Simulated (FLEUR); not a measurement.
SnSeS under changes of volume

One of the cells (25.975 Å³/atom); the others are scaled copies at fixed shape and fractional positions:

```
CELL_PARAMETERS angstrom
3.76020 0.00000 0.00000
-1.88010 3.25643 0.00000
0.00000 0.00000 6.36403
ATOMIC_POSITIONS crystal
Sn 0.33333 0.66667 0.00765
Se 0.00000 0.00000 0.75771
S 0.66667 0.33333 0.23464
```

The cell comes from a database or a generator and needn't be the stable form of this composition.

```yaml
Program: FLEUR MaX-R8.1 (later development tree)
Functional: LDA
Potentials_or_basis: all-electron
Basis: FLAPW
Kmax: 4.88 1/bohr
k_mesh: 8 × 8 × 4
Occupations: fermi-dirac, width 0.05 eV
Spin: no spin polarisation
```

| volume (Å³/atom) | energy over the lowest point (meV/atom) | gap on the mesh (eV) |
| --- | --- | --- |
| 24.417 | 4.09 | 0.96 |
| 24.936 | 0.00 | 0.92 |
| 25.975 | 6.48 | 0.85 |
| 27.015 | 29.02 | 0.78 |
| 27.534 | ? | ? |

Problem. What does the run at 27.534 Å³/atom give?

Solution. Energy over the lowest point 45.21 meV/atom; gap on the mesh 0.75 eV.

Worked out: A Birch-Murnaghan fit of order 2 (a polynomial in V^(-2/3)) to the other rows has its minimum at 25.09 Å³/atom with B0 = V·E''(V) = 72 GPa at fixed shape and positions, which overstates the stiffness. It gives 45.41 meV/atom at 27.534 Å³/atom, against the run's 45.21. A straight line through the other rows of the gap, of slope -1.77 eV per unit of ln V, extrapolates to 0.75 eV, against the run's 0.75.

Energies are extrapolated to zero smearing.

Caveats: spin-orbit coupling is left out, which moves the levels of the heavy elements.

A mesh can miss the band edges.

Time and hardware: 5 timed runs behind this (LDA equation of state; inputs of 3 atoms) took 5.7 to 8.1 min of wall time each (median 6.6 min), on one thread of Intel Xeon 6975P-C (Granite Rapids). Launch command: `inpgen -f crystal.txt -profile fastHighL; fleur_MPI`. The hosts were shared with other jobs, which can slow a run.
